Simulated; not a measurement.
## TiZn: strain energy, fitted

TiZn, Pm-3m, a = 3.145 Å. The structure is a Materials Project entry; whether it is the stable form wasn't checked. The program: PBE, PAW, 420 eV, Γ-centred 14×14×14 mesh on 2 atoms, Gaussian smearing 0.10 eV; no spin polarisation. Series: strain along c alone, the other axes held, atoms fixed by symmetry; x is the strain in per cent. y is the free energy over the unstrained cell, V0 = 15.559 Å³/atom.

| x (%) | y (meV/atom) |
| --- | --- |
| -4.5 | 15.02 |
| -3.0 | 6.41 |
| -1.5 | 1.53 |
| 0.0 | 0.00 |
| 1.5 | ? |
| 3.0 | 5.65 |
| 4.5 | 12.23 |

Q: Fit y = c2 x² + c3 x³ to the other rows, turn c2 into a modulus, and predict the missing energy.

A: Least squares on the rows shown. y = 0.67229 x² − 0.015203 x³. In eV per unit strain² c2 is 6.723; this is C33 with relaxed ions (E = ½ C33 V0 ε²): 2 × 6.723 × 160.2 / (15.559) = 138 GPa. At x = 1.5 the fit asked for gives 1.46 meV/atom. The run gave 1.48 meV/atom, so the fit is 0.02 meV/atom too low, within the rms miss on the fitted rows (0.03 meV/atom).

Timing: 7 of the runs behind this (PBE single point; inputs of 2 atoms) took 3.5 to 5.3 s of wall time each (median 4.9 s), on one thread (processor not recorded). The program was a development build.
